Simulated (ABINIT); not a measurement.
# EuS (Fm-3m) in ABINIT: a series of runs

Aim: see how the results for EuS move with the level of theory and the settings. Levels: LDA, PBEsol, PBE. Tasks: single point.

All numbers are computed with ABINIT 10.8.3 (patched build); they aren't measurements. Logs are shortened: lines on timing, memory, paths and dates and some standing lists are left out, and cuts for length are marked. The log counts tension as positive stress, the text compression.

**Measured values to compare with.**

From “Crystal-field mediated electronic transitions of EuS up to 35 GPa”, 2022, pmc:8786971, for a powder of EuS at 300 K: band gap 1.72 eV (optical).

The runs below are set against these values where they give the same quantity.

## Step 1: Starting point

The structure is cubic, space group Fm-3m (No. 225). Conventional cell: a = 5.957 Å, b = 5.957 Å, c = 5.957 Å, α = 90.00°, β = 90.00°, γ = 90.00°. Around Eu (site symmetry m-3m) lie 6 S at 2.98 Å. S (site symmetry m-3m) is surrounded by 6 Eu at 2.98 Å.

## Step 2: Single point, LDA, collinear spin, ferromagnetic start

run.abi reads:

```
pp_dirpath "./"
pseudos "Eu.LDA_PW-JTH.xml, S.LDA_PW-JTH.xml"

acell 4.2122350955 4.2122350955 4.2122350955 Angstrom
rprim
     0.0000000000     0.7071067812     0.7071067812
     0.7071067812     0.0000000000     0.7071067812
     0.7071067812     0.7071067812     0.0000000000
ntypat 2
znucl 63 16
natom 2
typat 1 2
xred
     0.0000000000     0.0000000000     0.0000000000
     0.5000000000     0.5000000000     0.5000000000

ecut 25.0
pawecutdg 47.0

kptopt 1
ngkpt 3 3 3
nshiftk 1
shiftk 0.0 0.0 0.0

ixc 7

nband 21
occopt 3
tsmear 0.00183747

nsppol 2
spinat
     0.0000000000     0.0000000000     7.0000000000
     0.0000000000     0.0000000000     0.0000000000

nstep 100
tolvrs 1.0e-9

iomode 3
prtwf 0
prtden 0
prteig 0
prtebands 0
enunit 1
```

Potentials or basis: JTH PAW LDA v2.0.

On the command line:

```bash
$ abinit run.abi > log 2>&1
```

run.abo:

```text
.Version 10.8.3 of ABINIT
 Symmetries : space group Fm -3 m (#225); Bravais cF (face-center cubic)
================================================================================
 Values of the parameters that define the memory need of the present run
     intxc =       0    ionmov =       0      iscf =      17    lmnmax =      32
     lnmax =       8     mgfft =      36  mpssoang =       4    mqgrid =    3001
     natom =       2  nloc_mem =       2    nspden =       2   nspinor =       1
    nsppol =       2      nsym =      48    n1xccc =       1    ntypat =       2
    occopt =       3   xclevel =       1
       mpw =        2138          nfft =       46656          nkpt =           4
 PAW method is used; the additional fine FFT grid is defined by:
   mgfftf=        50    nfftf =    125000
================================================================================
================================================================================

--------------------------------------------------------------------------------
------------- Echo of variables that govern the present computation ------------
--------------------------------------------------------------------------------
 -outvars: echo values of preprocessed input variables --------
            acell      7.9599707084E+00  7.9599707084E+00  7.9599707084E+00 Bohr
              amu      1.51965000E+02  3.20660000E+01
             ecut      2.50000000E+01 Hartree
           enunit           1
              ixc           7
         kptrlatt        3    0    0      0    3    0      0    0    3
          kptrlen      2.38799121E+01
            natom           2
            nband          21
            ngfft          36      36      36
          ngfftdg          50      50      50
             nkpt           4
           nspden           2
           nsppol           2
            nstep         100
             nsym          48
           ntypat           2
           occopt           3
        pawecutdg      4.70000000E+01 Hartree
           prtden           0
        prtebands           0
           prteig           0
            prtwf           0
            rprim      0.0000000000E+00  7.0710678120E-01  7.0710678120E-01
                       7.0710678120E-01  0.0000000000E+00  7.0710678120E-01
                       7.0710678120E-01  7.0710678120E-01  0.0000000000E+00
          spgroup         225
           spinat      0.0000000000E+00  0.0000000000E+00  7.0000000000E+00
                       0.0000000000E+00  0.0000000000E+00  0.0000000000E+00
           tolvrs      1.00000000E-09
           tsmear      1.83747000E-03 Hartree
            typat      1  2
           useylm           1
           xangst      0.0000000000E+00  0.0000000000E+00  0.0000000000E+00
                       2.9785000000E+00  2.9785000000E+00  2.9785000000E+00
            xcart      0.0000000000E+00  0.0000000000E+00  0.0000000000E+00
                       5.6285492661E+00  5.6285492661E+00  5.6285492661E+00
             xred      0.0000000000E+00  0.0000000000E+00  0.0000000000E+00
                       5.0000000000E-01  5.0000000000E-01  5.0000000000E-01
            znucl       63.00000   16.00000

[... 175 lines left out ...]
    1      0.00000000000000     0.00000000000000     0.00000000000000
    2      2.97850000003668     2.97850000003668     2.97850000003668

 cartesian forces (hartree/bohr) at end:
[... 6 lines left out ...]
    2     -0.00000000000000    -0.00000000000000    -0.00000000000000
 frms,max,avg= 0.0000000E+00 0.0000000E+00   0.000E+00  0.000E+00  0.000E+00 e/A
 length scales=  7.959970708432  7.959970708432  7.959970708432 bohr
              =  4.212235095500  4.212235095500  4.212235095500 angstroms
 Fermi (or HOMO) energy (eV) =   3.93491   Average Vxc (eV)=  -9.97447
 Eigenvalues (   eV  ) for nkpt=   4  k points, SPIN UP:
 kpt#   1, nband= 21, wtk=  0.03704, kpt=  0.0000  0.0000  0.0000 (reduced coord)
 -37.17130  -15.94513  -15.94513  -15.94513   -9.26542    1.43838    1.43838    1.43838
   4.00134    4.00134    4.00134    4.28015    4.28015    4.28015    4.33577    4.99284
   5.27540    5.27540    5.27540    6.03180    6.03180
 prteigrs : prtvol=0 or 1, do not print more k-points.

 Eigenvalues (   eV  ) for nkpt=   4  k points, SPIN DOWN:
 kpt#   1, nband= 21, wtk=  0.03704, kpt=  0.0000  0.0000  0.0000 (reduced coord)
 -37.23512  -15.99002  -15.99002  -15.99002   -9.26053    1.44074    1.44074    1.44074
   3.40222    4.02182    4.02182    4.02182    4.33238    4.33238    4.33238    4.99348
   5.23690    5.23690    5.23690    6.09698    6.09698
 prteigrs : prtvol=0 or 1, do not print more k-points.

--- !EnergyTerms
iteration_state     : {dtset: 1, }
comment             : Components of total free energy in Hartree
kinetic             :  1.57239329294185E+01
hartree             :  2.61956521984782E+01
xc                  : -9.32564162600354E+00
Ewald energy        : -7.60580391875443E+01
psp_core            :  5.33411447545674E+00
local_psp           : -6.04762080614635E+01
PAW spherical_terms : -8.40409370513731E+00
internal            : -1.07010282976795E+02
'-kT*entropy'       : -1.19767595738574E-02
total_energy        : -1.07022259736369E+02
total_energy_eV     : -2.91222404660404E+03
...

--- !EnergyTermsDC
iteration_state     : {dtset: 1, }
comment             : '"Double-counting" decomposition of free energy'
band_energy         : -5.85932757819115E+00
Ewald energy        : -7.60580391875443E+01
psp_core            :  5.33411447545674E+00
xc_dc               : -2.43415110329761E+01
PAW spherical_terms : -6.08551761525563E+00
internal            : -1.07010280938510E+02
'-kT*entropy'       : -1.19767595738574E-02
total_energy_dc     : -1.07022257698084E+02
total_energy_dc_eV  : -2.91222399113949E+03
...

--- !EnergyTermsWithPAWCore
iteration_state     : {dtset: 1, }
comment             : 'Components of total free energy, including PAW core contributions'
Total energy        : -1.12349792856348E+04
Total energy DC     : -1.12349792835965E+04
Total energy (eV)   : -3.05719360807003E+05
Total energy DC (eV): -3.05719360751539E+05
...

 Cartesian components of stress tensor (hartree/bohr^3)
  sigma(1 1)=  4.64327993E-04  sigma(3 2)=  0.00000000E+00
  sigma(2 2)=  4.64327993E-04  sigma(3 1)=  0.00000000E+00
  sigma(3 3)=  4.64327993E-04  sigma(2 1)=  0.00000000E+00

-Cartesian components of stress tensor (GPa)         [Pressure= -1.3661E+01 GPa]
- sigma(1 1)=  1.36610012E+01  sigma(3 2)=  0.00000000E+00
- sigma(2 2)=  1.36610012E+01  sigma(3 1)=  0.00000000E+00
- sigma(3 3)=  1.36610012E+01  sigma(2 1)=  0.00000000E+00

== END DATASET(S) ==============================================================
================================================================================

 -outvars: echo values of variables after computation  --------
            acell      7.9599707084E+00  7.9599707084E+00  7.9599707084E+00 Bohr
           etotal     -1.0702225770E+02
            fcart     -0.0000000000E+00 -0.0000000000E+00 -0.0000000000E+00
                      -0.0000000000E+00 -0.0000000000E+00 -0.0000000000E+00
            rprim      0.0000000000E+00  7.0710678120E-01  7.0710678120E-01
                       7.0710678120E-01  0.0000000000E+00  7.0710678120E-01
                       7.0710678120E-01  7.0710678120E-01  0.0000000000E+00
           strten      4.6432799280E-04  4.6432799280E-04  4.6432799280E-04
                       0.0000000000E+00  0.0000000000E+00  0.0000000000E+00
           xangst      0.0000000000E+00  0.0000000000E+00  0.0000000000E+00
                       2.9785000000E+00  2.9785000000E+00  2.9785000000E+00
             xred      0.0000000000E+00  0.0000000000E+00  0.0000000000E+00
                       5.0000000000E-01  5.0000000000E-01  5.0000000000E-01
 Calculation completed.
```

Run time: 37 s. Hardware: 1 thread of Arm Neoverse V2, shared host; peak memory 0.14 GiB.

What came out:

```yaml
Free_energy: -2912.2240 eV
Pressure: -13.7 GPa
Band_gap_on_the_k_mesh: none (metal or under the smearing width)
Net_moment: -0.14 μB per cell
Site_moments: Eu -0.16; S +0.00 μB
Valence_electrons_inside_the_program's_atomic_spheres: Eu 14.45; S 3.54
```

Caveat: the k mesh is coarse (spacing up to 0.61 Å⁻¹), so the values aren't converged; spin-orbit coupling is left out, which moves the levels of the heavy elements; the moment fell far below its start of 7 μB, so a state of higher moment may lie lower in energy; without U or exact exchange the f levels are misplaced, which can shift volumes. The state reached can hang on the start; a lower one may exist.

(Part 1 of 2 ends here.)
